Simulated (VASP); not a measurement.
# FeNi (Tetrataenite) (P4/mmm) in VASP: a series of runs

One crystal, FeNi (Tetrataenite), is run at these levels: revTPSS, MS2; tasks: band structure.

Everything below comes from runs of VASP 6.6.1. Logs are shortened: lines on timing, memory, paths and dates and some standing lists are left out, and cuts for length are marked.

### Step 1. Starting point

It takes space group P4/mmm (No. 123, tetragonal). Conventional cell: a = 2.533 Å, b = 2.533 Å, c = 3.582 Å, α = 90.00°, β = 90.00°, γ = 90.00°. Ni (site symmetry 4/mmm) has 8 Fe at 2.53 Å and 4 Ni at 2.53 Å as nearest neighbours. Fe (site symmetry 4/mmm) has 8 Ni at 2.53 Å and 4 Fe at 2.53 Å as nearest neighbours.

### Step 2. Band structure, revTPSS, collinear spin, ferromagnetic start

Input file INCAR:

```
PREC = Accurate ; ENCUT = 520
EDIFF = 1E-6 ; ISMEAR = -1
SIGMA = 0.05 ; LREAL = F
LASPH = T ; NELM = 120
ALGO = Normal ; ISIF = 2
LWAVE = F ; LCHARG = F
ISPIN = 2 ; MAGMOM = 1 3
LORBIT = 11 ; LMAXMIX = 4
METAGGA = RTPSS ; LMIXTAU = T
```

Input file KPOINTS:

```
regular mesh
0
Gamma
  10 10 8
```

Input file POSCAR:

```
FeNi
1.0
    2.5330000000      0.0000000000      0.0000000000
    0.0000000000      2.5330000000      0.0000000000
    0.0000000000      0.0000000000      3.5820000000
Ni Fe
1 1
Direct
    0.5000000000      0.5000000000      0.5000000000
    0.0000000000      0.0000000000      0.0000000000
```

Input file KPOINTS_OPT:

```
path GXMGZRAZ,XR,MA
15
line-mode
reciprocal
 0.0000000000  0.0000000000  0.0000000000  G
 0.0000000000  0.5000000000  0.0000000000  X

 0.0000000000  0.5000000000  0.0000000000  X
 0.5000000000  0.5000000000  0.0000000000  M

 0.5000000000  0.5000000000  0.0000000000  M
 0.0000000000  0.0000000000  0.0000000000  G

 0.0000000000  0.0000000000  0.0000000000  G
 0.0000000000  0.0000000000  0.5000000000  Z

 0.0000000000  0.0000000000  0.5000000000  Z
 0.0000000000  0.5000000000  0.5000000000  R

 0.0000000000  0.5000000000  0.5000000000  R
 0.5000000000  0.5000000000  0.5000000000  A

 0.5000000000  0.5000000000  0.5000000000  A
 0.0000000000  0.0000000000  0.5000000000  Z

 0.0000000000  0.5000000000  0.0000000000  X
 0.0000000000  0.5000000000  0.5000000000  R

 0.5000000000  0.5000000000  0.0000000000  M
 0.5000000000  0.5000000000  0.5000000000  A
```

Potentials or basis: VASP PAW PBE potentials, release 64 (Ni, Fe).

The run is started by

```
cat potpaw_PBE.64/Ni/POTCAR potpaw_PBE.64/Fe/POTCAR > POTCAR
mpirun -np 1 vasp_std > vasp.out
```

OUTCAR:

```text
PREC = Accurate
   ENCUT = 520
   EDIFF = 1E-6
   ISMEAR = -1
   LREAL = F
   LASPH = T
   NELM = 120
   ISIF = 2
   ISPIN = 2
   LORBIT = 11
   METAGGA = RTPSS

 ion  position               nearest neighbor table
   1  0.500  0.500  0.500-   2 2.53   2 2.53   2 2.53   2 2.53   2 2.53   2 2.53   2 2.53   2 2.53

   2  0.000  0.000  0.000-   1 2.53   1 2.53   1 2.53   1 2.53   1 2.53   1 2.53   1 2.53   1 2.53

  LATTYP: Found a simple tetragonal cell.
 ALAT       =     2.5330000000
 C/A-ratio  =     1.4141334386

  Lattice vectors:

 A1 = (   2.5330000000,   0.0000000000,   0.0000000000)
 A2 = (   0.0000000000,   2.5330000000,   0.0000000000)
 A3 = (   0.0000000000,   0.0000000000,   3.5820000000)

Analysis of symmetry for initial positions (statically):
=====================================================================
 Subroutine PRICEL returns:
 Original cell was already a primitive cell.

 Routine SETGRP: Setting up the symmetry group for a
 simple tetragonal supercell.

 Subroutine GETGRP returns: Found 16 space group operations
 (whereof 16 operations were pure point group operations)
 out of a pool of 16 trial point group operations.

The static configuration has the point symmetry D_4h.

Analysis of symmetry for dynamics (positions and initial velocities):
=====================================================================
 Subroutine PRICEL returns:
 Original cell was already a primitive cell.

 Routine SETGRP: Setting up the symmetry group for a
 simple tetragonal supercell.

 Subroutine GETGRP returns: Found 16 space group operations
 (whereof 16 operations were pure point group operations)
 out of a pool of 16 trial point group operations.

The dynamic configuration has the point symmetry D_4h.

Analysis of structural, dynamic, and magnetic symmetry:
=====================================================================
 Subroutine PRICEL returns:
 Original cell was already a primitive cell.

 Routine SETGRP: Setting up the symmetry group for a
 simple tetragonal supercell.

 Subroutine GETGRP returns: Found 16 space group operations
 (whereof 16 operations were pure point group operations)
 out of a pool of 16 trial point group operations.

The overall configuration has the point symmetry D_4h.

 Subroutine INISYM returns: Found 16 space group operations
 (whereof 16 operations are pure point group operations),
 and found     1 'primitive' translations

----------------------------------------------------------------------------------------

                                     Primitive cell

  volume of cell :      22.9824

  direct lattice vectors                    reciprocal lattice vectors
     2.533000000  0.000000000  0.000000000     0.394788788  0.000000000  0.000000000
     0.000000000  2.533000000  0.000000000     0.000000000  0.394788788  0.000000000
     0.000000000  0.000000000  3.582000000     0.000000000  0.000000000  0.279173646

  length of vectors
     2.533000000  2.533000000  3.582000000     0.394788788  0.394788788  0.279173646

  position of ions in fractional coordinates (direct lattice)
     0.500000000  0.500000000  0.500000000
     0.000000000  0.000000000  0.000000000

  ion indices of the primitive-cell ions
   primitive index   ion index
                 1           1
                 2           2

----------------------------------------------------------------------------------------

 KPOINTS: regular mesh

Automatic generation of k-mesh.
 Grid dimensions read from file:
 generate k-points for:   10   10    8

 Generating k-lattice:

  Cartesian coordinates                     Fractional coordinates (reciprocal lattice)
     0.039478879  0.000000000  0.000000000     0.100000000  0.000000000  0.000000000
     0.000000000  0.039478879  0.000000000     0.000000000  0.100000000  0.000000000
     0.000000000  0.000000000  0.034896706     0.000000000  0.000000000  0.125000000

  Length of vectors
     0.039478879  0.039478879  0.034896706

  Shift w.r.t. Gamma in fractional coordinates (k-lattice)
     0.000000000  0.000000000  0.000000000

 Subroutine IBZKPT returns following result:
 ===========================================

 Found    105 irreducible k-points:

 Following reciprocal coordinates:
            Coordinates               Weight
  0.000000  0.000000  0.000000      1.000000
  0.100000  0.000000  0.000000      4.000000
  0.200000  0.000000  0.000000      4.000000
  0.300000  0.000000  0.000000      4.000000
  0.400000  0.000000  0.000000      4.000000
  0.500000  0.000000  0.000000      2.000000
[... 16 lines left out ...]
  0.100000  0.000000  0.125000      8.000000
  0.200000  0.000000  0.125000      8.000000
 [... further k-points ...]
   k-points           NKPTS =    105   k-points in BZ     NKDIM =    105   number of bands    NBANDS=     15
   number of dos      NEDOS =    301   number of ions     NIONS =      2
   total plane-waves  NPLWV =  11200
   dimension x,y,z NGX =    20 NGY =   20 NGZ =   28
   dimension x,y,z NGXF=    40 NGYF=   40 NGZF=   56
   ions per type =               1   1
   NGX,Y,Z   is equivalent  to a cutoff of  13.13, 13.13, 13.00 a.u.
   NGXF,Y,Z  is equivalent  to a cutoff of  26.25, 26.25, 25.99 a.u.
 SYSTEM =  unknown system
   PREC   = accura    normal or accurate (medium, high low for compatibility)
   ISTART =      0    job   : 0-new  1-cont  2-samecut
   ICHARG =      2    charge: 1-file 2-atom 10-const
   ISPIN  =      2    spin polarized calculation?
   LNONCOLLINEAR =      F non collinear calculations
   LSORBIT =      F    spin-orbit coupling
   LASPH  =      T    aspherical Exc in radial PAW
   ENCUT  =  520.0 eV  38.22 Ry    6.18 a.u.   4.71  4.71  6.66*2*pi/ulx,y,z
   NELM   =    120;   NELMIN=  2; NELMDL= -5     # of ELM steps
   EDIFF  = 0.1E-05   stopping-criterion for ELM
   LREAL  =      F    real-space projection
[... 11 lines left out ...]
   EMIN   =  10.00;   EMAX   =-10.00  energy-range for DOS
   EFERMI =   0.00;   METHOD = LEGACY
   ISMEAR =    -1;   SIGMA  =   0.05  broadening in eV -4-tet -1-fermi 0-gaus
   EFERMI_NEDOS =   21; number of points for ismear=-14 and -15
   IALGO  =     38    algorithm
[... 5 lines left out ...]
  Thomas-Fermi vector in A             =   2.619414
   LORBIT       =     11    0 simple, 1 ext, 2 COOP (PROOUT), +10 PAW based schemes
   METAGGA = RTPSS    functional components
   LHFCALC =     F    Hartree Fock is set to
   AEXX    =    0.0000 exact exchange contribution
   IVDW    =     0    specifies the selected vdW correction
   LEPSILON=     F    determine dielectric tensor
   LRPA    =     F    only Hartree local field effects (RPA)
 spin polarized calculation
  energy-cutoff  :      520.00
  volume of cell :       22.98
 maximum number of plane-waves:       634
 NGX is ok and might be reduce to    20
   NGX =  9   NGY =  9   NGZ = 13

 number of electron      17.9999995 magnetization       3.3979043

 Free energy of the ion-electron system (eV)
  ---------------------------------------------------
  ext. energy  EPLUGINS =         0.00000000
  ---------------------------------------------------
  free energy    TOTEN  =        -7.65211638 eV

  energy without entropy =       -7.64258182  energy(sigma->0) =       -7.64734910

 E-fermi :   7.3325     XC(G=0): -13.4282

 val. band max:        7.3138256292   @ k =   0.5000   0.4000   0.0000
 cond. band min:       7.3335709927   @ k =   0.2000   0.0000   0.3750
 fundamental gap:      0.0197453635
 Fermi energy:         7.3325427394

 spin component 1

 k-point     1 :       0.0000    0.0000    0.0000
  band No.  band energies     occupation
      1      -1.5268      1.00000
      2       2.1391      1.00000
      3       2.8283      1.00000
      4       4.6472      1.00000
      5       4.6472      1.00000
      6       4.6841      1.00000
      7       5.5964      1.00000
      8       5.6910      1.00000
      9       6.5119      1.00000
     10       6.7170      1.00000
     11       6.7170      1.00000
     12       9.5937      0.00000
     13      16.2432      0.00000
     14      21.6034      0.00000
     15      21.6034      0.00000
[... 397 lines left out ...]
 k-point    24 :       0.2000    0.0000    0.1250
  band No.  band energies     occupation
      1      -0.3595      1.00000
      2       2.6621      1.00000
      3       3.2247      1.00000
      4       4.3467      1.00000
      5       4.8508      1.00000
      6       4.8574      1.00000
      7       5.3033      1.00000
      8       5.5157      1.00000
      9       5.6699      1.00000
     10       6.0364      1.00000
     11       6.5843      1.00000
     12      10.7219      0.00000
     13      16.3013      0.00000
     14      18.1793      0.00000
     15      23.3690      0.00000

 [... further k-points ...]

 spin component 2

 k-point     1 :       0.0000    0.0000    0.0000
  band No.  band energies     occupation
      1      -1.3768      1.00000
      2       3.4958      1.00000
      3       4.2168      1.00000
      4       6.0207      1.00000
      5       6.0207      1.00000
      6       6.5057      1.00000
      7       6.8230      0.99996
      8       7.8353      0.00004
      9       9.0619      0.00000
     10       9.0619      0.00000
     11       9.6597      0.00000
     12       9.7313      0.00000
     13      17.4601      0.00000
     14      21.8144      0.00000
     15      21.8144      0.00000
[... 397 lines left out ...]
 k-point    24 :       0.2000    0.0000    0.1250
  band No.  band energies     occupation
      1      -0.1981      1.00000
      2       4.0188      1.00000
      3       4.5570      1.00000
      4       5.5949      1.00000
      5       6.1886      1.00000
      6       6.5713      1.00000
      7       6.7144      1.00000
      8       6.9778      0.99917
      9       7.9500      0.00000
     10       8.8323      0.00000
     11       9.2526      0.00000
     12      11.7523      0.00000
     13      16.9354      0.00000
     14      19.0164      0.00000
     15      23.6833      0.00000

 [... further k-points ...]
[... 5 lines left out ...]
  --------------------------------------------------------------------------------------
  -------------------------------------------------------------------------------------
  Total       -1.5563560     -1.5563560     -1.5838902      0.0000000      0.0000000     -0.0000000
  in kB     -108.4984596   -108.4984596   -110.4179540      0.0000000      0.0000000     -0.0000000
  external PRESSURE =    -109.1382911 kB  Pullay stress =       0.0000000 kB

 VOLUME and BASIS-vectors are now :
 -----------------------------------------------------------------------------
  energy-cutoff  :      520.00
  volume of cell :       22.98
      direct lattice vectors                 reciprocal lattice vectors
     2.533000000  0.000000000  0.000000000     0.394788788  0.000000000  0.000000000
     0.000000000  2.533000000  0.000000000     0.000000000  0.394788788  0.000000000
     0.000000000  0.000000000  3.582000000     0.000000000  0.000000000  0.279173646

 POSITION                                       TOTAL-FORCE (eV/Angst)
 -----------------------------------------------------------------------------------
      1.26650      1.26650      1.79100         0.000000      0.000000      0.000000
      0.00000      0.00000      0.00000         0.000000      0.000000      0.000000
 -----------------------------------------------------------------------------------
    total drift:                               -0.000000      0.000000      0.000000

  FREE ENERGIE OF THE ION-ELECTRON SYSTEM (eV)
  ---------------------------------------------------
  free  energy   TOTEN  =        -7.6521163841 eV

  energy  without entropy=       -7.6425818153  energy(sigma->0) =       -7.64734910

 total charge

# of ion       s       p       d       tot
------------------------------------------
    1        0.498   0.520   8.288   9.307
    2        0.465   0.499   6.116   7.079
--------------------------------------------------
tot          0.964   1.018  14.404  16.386

 magnetization (x)

# of ion       s       p       d       tot
------------------------------------------
    1       -0.029  -0.068   0.751   0.654
    2       -0.008  -0.029   2.769   2.732
--------------------------------------------------
tot         -0.037  -0.097   3.520   3.386
```

It took 4.2 min on 1 thread of Intel Xeon Platinum 8488C (Sapphire Rapids), shared host; peak memory 0.22 GiB.

What came out:

```
Free energy                                           : -7.6521 eV
Pressure                                              : -10.9 GPa
Band gap along the path                               : none (metal or under the smearing width)
Net moment                                            : 3.40 μB per cell
Site moments                                          : Ni +0.65; Fe +2.73 μB
Valence electrons inside the program's atomic spheres : Ni 9.31; Fe 7.08
```

Caveat: the PAW data sets were made with another functional, which shifts forces and pressure a little.

### Step 3. Band structure, MS2, collinear spin, ferromagnetic start

Input file INCAR:

```
SYSTEM = FeNi
PREC = Accurate
ENCUT = 520
EDIFF = 1E-6
ISMEAR = -1
SIGMA = 0.05
LREAL = .False.
LASPH = .True.
NELM = 120
ALGO = Normal
ISIF = 2
LWAVE = .False.
LCHARG = .False.
ISPIN = 2
MAGMOM = 1 3
LORBIT = 11
LMAXMIX = 4
METAGGA = MS2
LMIXTAU = .True.
```

Input file KPOINTS:

```
regular mesh
0
Gamma
  10 10 8
  0 0 0
```

POSCAR is that of step 2.

KPOINTS_OPT is that of step 2.

Potentials or basis: VASP PAW PBE potentials, release 64 (Ni, Fe).

The run is started by

```
cat potpaw_PBE.64/Ni/POTCAR potpaw_PBE.64/Fe/POTCAR > POTCAR
mpirun -np 1 vasp_std > vasp.out
```

Run time: 4.5 min. Hardware: 1 thread of Intel Xeon Platinum 8488C (Sapphire Rapids), shared host; peak memory 0.23 GiB.

The run converged. Its results:

```yaml
Free_energy: -19.5056 eV
Pressure: -10.1 GPa
Band_gap_along_the_path: none (metal or under the smearing width)
Net_moment: 3.49 μB per cell
Site_moments: Ni +0.70; Fe +2.84 μB
Valence_electrons_inside_the_program's_atomic_spheres: Ni 9.41; Fe 7.13
```

Caveat: the PAW data sets were made with another functional, which shifts forces and pressure a little.

### Step 4. The reference run

An earlier run on the cell as given: functional PBE; potentials or basis VASP PAW PBE potentials, release 64 (Ni, Fe); cutoff 520 eV; k mesh 10 × 10 × 8; occupations fermi-dirac, width 0.05 eV; collinear spin, ferromagnetic start; starting moments [1.0, 3.0] μB.

- Pressure: -2.6 GPa
- Band gap on the k mesh: none (metal or under the smearing width)
- Net moment: 3.31 μB per cell
- Site moments: Ni +0.64; Fe +2.69 μB
- Valence electrons inside the program's atomic spheres: Ni 9.32; Fe 7.12

### Step 5. Summary

| task | level | pressure (GPa) | moment (μB) |
| --- | --- | --- | --- |
| band structure | revTPSS | -10.9 | 3.40 |
| band structure | MS2 | -10.1 | 3.49 |
| single point | PBE | -2.6 | 3.31 |

Alike in all rows: potentials or basis VASP PAW PBE potentials, release 64 (Ni, Fe); spin collinear, ferromagnetic start; cell as given; k mesh 10 × 10 × 8; cutoff (eV) 520; smearing fermi-dirac 0.05 eV.

The pressure there spans -10.9 GPa (revTPSS) to -2.6 GPa (PBE); a positive pressure means that this level wants a larger cell, a negative one a smaller.

Caveats: the PAW data sets were made with another functional, which shifts forces and pressure a little (some runs).

Total energies depend on the potentials used, so only differences within one code and one set of settings carry meaning.
